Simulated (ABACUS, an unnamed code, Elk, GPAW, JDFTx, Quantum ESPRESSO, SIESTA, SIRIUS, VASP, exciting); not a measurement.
**MgS: 11 runs at one level of theory**

```
S Mg
1.0
     0.00000    2.60165    2.60165
     2.60165    0.00000    2.60165
     2.60165    2.60165    0.00000
S Mg
1 1
Direct
  0.50000 0.50000 0.50000
  0.00000 0.00000 0.00000
```

Alike in all runs: task equation of state; functional PBE; k mesh 9 × 9 × 9; occupations fermi-dirac, width 0.05 eV; no spin polarisation; no spin-orbit coupling.

```json
{"program and potentials": "SIESTA, files PseudoDojo sr-pbe-0.4.1-standard, DZP (energy shift 0.003 Ry; two zetas on semicore shells)", "plane-wave cutoff (eV)": "-", "notes": "atomic basis", "equilibrium volume (Å³/atom)": "18.38", "bulk modulus (GPa)": "71.2"}
{"program and potentials": "Quantum ESPRESSO, SSSP 1.3 efficiency PBE", "plane-wave cutoff (eV)": "748", "notes": "-", "equilibrium volume (Å³/atom)": "17.80", "bulk modulus (GPa)": "74.9"}
{"program and potentials": "JDFTx, PseudoDojo-SR-PBE-0.5-standard", "plane-wave cutoff (eV)": "1143", "notes": "-", "equilibrium volume (Å³/atom)": "17.90", "bulk modulus (GPa)": "73.9"}
{"program and potentials": "GPAW, GPAW PAW data sets (gpaw-data 1.2.1)", "plane-wave cutoff (eV)": "800", "notes": "-", "equilibrium volume (Å³/atom)": "17.86", "bulk modulus (GPa)": "74.2"}
{"program and potentials": "Elk, all-electron APW+lo, large basis", "plane-wave cutoff (eV)": "-", "notes": "-", "equilibrium volume (Å³/atom)": "17.88", "bulk modulus (GPa)": "73.9"}
{"program and potentials": "SIRIUS, PseudoDojo 0.4.1 PBE standard (scalar relativistic)", "plane-wave cutoff (eV)": "1152", "notes": "-", "equilibrium volume (Å³/atom)": "17.90", "bulk modulus (GPa)": "73.8"}
{"program and potentials": "VASP, PBE PAW files Mg, S, 520 eV", "plane-wave cutoff (eV)": "520", "notes": "-", "equilibrium volume (Å³/atom)": "17.82", "bulk modulus (GPa)": "74.6"}
{"program and potentials": "unnamed code, unnamed-code PAW (earlier soft set)", "plane-wave cutoff (eV)": "420", "notes": "-", "equilibrium volume (Å³/atom)": "17.88", "bulk modulus (GPa)": "73.9"}
{"program and potentials": "ABACUS, PseudoDojo NC SR 0.4.1 PBE standard, plane waves", "plane-wave cutoff (eV)": "1143", "notes": "-", "equilibrium volume (Å³/atom)": "17.90", "bulk modulus (GPa)": "73.9"}
{"program and potentials": "unnamed code, all-electron LAPW, scalar-relativistic", "plane-wave cutoff (eV)": "-", "notes": "-", "equilibrium volume (Å³/atom)": "17.88", "bulk modulus (GPa)": "73.9"}
{"program and potentials": "exciting, all-electron LAPW+lo, shipped species files, valence relativity iora*", "plane-wave cutoff (eV)": "-", "notes": "-", "equilibrium volume (Å³/atom)": "17.87", "bulk modulus (GPa)": "73.9"}
```

The equilibrium volume spans 17.80 (Quantum ESPRESSO, SSSP 1.3 efficiency PBE) to 18.38 Å³/atom (SIESTA, files PseudoDojo sr-pbe-0.4.1-standard, DZP (energy shift 0.003 Ry; two zetas on semicore shells)), with all-electron results at 17.87 to 17.88. The bulk modulus spans 71.2 (SIESTA, files PseudoDojo sr-pbe-0.4.1-standard, DZP (energy shift 0.003 Ry; two zetas on semicore shells)) to 74.9 GPa (Quantum ESPRESSO, SSSP 1.3 efficiency PBE), with all-electron results at 73.9. Rows in atomic bases carry the error of their basis and grid, which can be large.

The functional is the same throughout but for its coding, so the spread measures potentials, basis and numerics; runs on potential files found faulty are left out.

Run times (inputs of 2 atoms): PBE equation of state in the unnamed code (2 runs), 5.4 to 56 s each on one thread. The times give a sense of scale. The hosts were shared, so the times are rough. The unnamed code was a development build. The version of Quantum ESPRESSO was 7.5.
